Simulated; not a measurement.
## Ca2AsI: short molecular dynamics at 800 K

Method: DFT PBE, scalar-relativistic, plane waves, PAW. Settings: plane waves to 420 eV, k-mesh 2×2×2 (shifted by 0.5, 0.5, 0.5 steps), Fermi–Dirac smearing 0.069 eV. The mesh is coarse. Spin–orbit coupling is left out, which matters for the heavy elements here. No spin polarisation.

16 atoms, starting at 1.02 times the perfect crystal's volume (space group R-3m, the cell as given, not relaxed at this level); Nosé–Hoover thermostat at 800 K, fixed cell; 49 steps of 6 fs. The run is short and not equilibrated. The time step is on the long side.

First frame:

```
Ca As I
1.0
     4.42612    7.66626    0.00000
     8.85224    0.00000    0.00000
     4.42612    2.55542   -7.47921
Ca As I
8 4 4
Direct
  0.23130 0.23130 0.30610
  0.23130 0.73130 0.30610
  0.73130 0.23130 0.30610
  0.73130 0.73130 0.30610
  0.76870 0.76870 0.69390
  0.76870 0.26870 0.69390
  0.26870 0.76870 0.69390
  0.26870 0.26870 0.69390
  0.50000 0.50000 0.50000
  0.50000 0.00000 0.50000
  0.00000 0.50000 0.50000
  0.00000 0.00000 0.50000
  0.00000 0.00000 0.00000
  0.00000 0.50000 0.00000
  0.50000 0.00000 0.00000
  0.50000 0.50000 0.00000
```

```
Mean temperature over the second half                                                                                                                                                                         : 589 K
Mean pressure over the second half (kinetic part included)                                                                                                                                                    : 1.1 GPa
Mean potential energy above the perfect crystal (as given, at volume ratio 1; besides heat the difference comes from the volume, 2 % larger; its own run had another smearing, without effect beside its gap) : 83 meV/atom
Drift of the conserved energy over the run                                                                                                                                                                    : 0.69 meV/atom
Mean-square drift of As from first to last step (mean shift of all atoms removed)                                                                                                                             : 0.04 Å²
Mean-square drift of Ca from first to last step (mean shift of all atoms removed)                                                                                                                             : 0.10 Å²
Mean-square drift of I from first to last step (mean shift of all atoms removed)                                                                                                                              : 0.04 Å²
```

Pair distribution functions g(r), second half of the run, up to half the cell's height:

```csv
r (Å),As-Ca,Ca-I
2.45,0.0,0.0
2.55,0.2,0.0
2.65,0.9,0.0
2.75,6.1,0.0
2.85,9.0,0.0
2.95,8.7,0.8
3.05,5.8,2.3
3.15,3.2,1.8
3.25,0.5,3.1
3.35,0.4,4.3
3.45,0.5,3.9
3.55,0.0,3.8
```

Along the run (potential energy from its first value; pressure with the kinetic part):

| t (fs) | T (K) | ΔE_pot (meV/atom) | P (GPa) |
| --- | --- | --- | --- |
| 0.0 | 800 | 0.0 | -0.1 |
| 12.0 | 730 | 8.6 | 0.0 |
| 24.0 | 556 | 30.0 | 0.2 |
| 36.0 | 373 | 53.1 | 0.5 |
| 48.0 | 280 | 65.4 | 0.6 |
| 60.0 | 305 | 64.0 | 0.6 |
| 72.0 | 391 | 56.3 | 0.6 |
| 84.0 | 468 | 51.3 | 0.6 |
| 96.0 | 494 | 53.4 | 0.7 |
| 108.0 | 475 | 61.1 | 0.9 |
| 120.0 | 449 | 68.8 | 1.1 |
| 132.0 | 449 | 72.5 | 1.3 |
| 144.0 | 456 | 75.0 | 1.4 |
| 156.0 | 424 | 81.7 | 1.4 |
| 168.0 | 365 | 91.6 | 1.4 |
| 180.0 | 362 | 94.6 | 1.4 |
| 192.0 | 458 | 85.8 | 1.3 |
| 204.0 | 568 | 76.3 | 1.2 |
| 216.0 | 608 | 76.1 | 1.1 |
| 228.0 | 602 | 81.6 | 1.1 |
| 240.0 | 629 | 83.1 | 1.0 |
| 252.0 | 715 | 77.6 | 0.9 |
| 264.0 | 798 | 72.9 | 0.8 |
| 276.0 | 805 | 77.3 | 0.8 |
| 288.0 | 740 | 90.2 | 1.0 |

Cost: 1 run of about 5.5 core-minutes (earlier runs that led there not counted), on AMD EPYC 9R45 (Zen 5) (shared hosts).